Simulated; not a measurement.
## AlRu: the effect of functional

AlRu:

```
CELL_PARAMETERS angstrom
2.97152 0.00000 0.00000
0.00000 2.97152 0.00000
0.00000 0.00000 2.97152
ATOMIC_POSITIONS crystal
Ru 0.50000 0.50000 0.50000
Al 0.00000 0.00000 0.00000
```

The cell isn't the ideal one: volume scaled by 0.98.

Alike in all runs:

* Program: an electronic-structure code
* Task: single point
* Potentials or basis: all-electron LAPW, scalar-relativistic
* Cutoff: 245 eV (chosen from the basis error)
* Basis error allowed: 0.001 eV/atom
* k mesh: 9 × 9 × 9
* Occupations: fermi-dirac, width 0.05 eV
* Spin: no spin polarisation

One run gave: pressure 1.0 GPa. Which functional did it use?
A. PBEsol
B. LDA
C. r2SCAN

A.

| functional | pressure (GPa) |
| --- | --- |
| LDA | -4.1 |
| PBEsol | 1.0 |
| r2SCAN | 2.6 |

Runs at the PBE level aren't shown here.

Run times: 3 timed runs behind this (inputs of 2 atoms) needed 13 to 19 s of wall time each, on one thread of Intel Xeon at 2.5 GHz (Skylake/Cascade Lake). The hosts were shared with other jobs. The program was a development build.
